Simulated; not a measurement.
**K₂ZrSi₃O₉ — coordination and O-17 quadrupole coupling**

Cell: a Materials Project structure (computed, not necessarily an observed phase).

Space group P6_3/m (No. 176); a = 7.0301, c = 10.3645 Å, γ = 120.00°.

```
site  Wyckoff  site symmetry       x       y       z
   K       4f            3..  0.6667  0.3333  0.5571
  Zr       2b           -3..  0.0000  0.0000  0.5000
  Si       6h            m..  0.7406  0.1273  0.2500
 O13      12i              1  0.2356  0.9793  0.8831
 O25       6h            m..  0.0893  0.6029  0.7500
```

One atom of each set is listed.

Level of theory: DFT, PBE, plane waves and PAW, scalar-relativistic, 420 eV cutoff, Γ-centred 4×4×3 k-points, Fermi–Dirac smearing 0.02 eV.

Q(O-17) = -25.58 mb.

**Question.** Rank these O sites by |C_Q|, smallest first.
A. O13: 1 Si at 1.62 Å, 1 Zr at 2.12 Å, angle 142°; also 2 K at 2.87–3.17 Å
B. O25: 2 Si at 1.66–1.67 Å, angle 133°; also 2 K at 3.28 Å

**Answer.** A (3.29 MHz, η = 0.09), B (5.00 MHz, η = 0.40).

At O13 V_zz points along the shorter of its two bonds, to Si (within 5°). At O25 V_zz runs parallel to the line that joins its two neighbours (within 1°). Like point charges on the first shell alone (each adding as 1/d³) would give the same order.

Without spin–orbit coupling (the program notes it for Zr) the gradients can shift by some per cent, and by up to a factor of two, as the program warns.

The run behind this (30 atoms in its input) took 39 s on one thread of Intel Xeon Platinum 8488C (Sapphire Rapids). The command was `dft run input.yaml --threads 1 --pin off --max-ram 2560MiB --backend cpu --events-out ev --progress --plain --runs-dir out`. The host was shared with other jobs. The program was a development build.
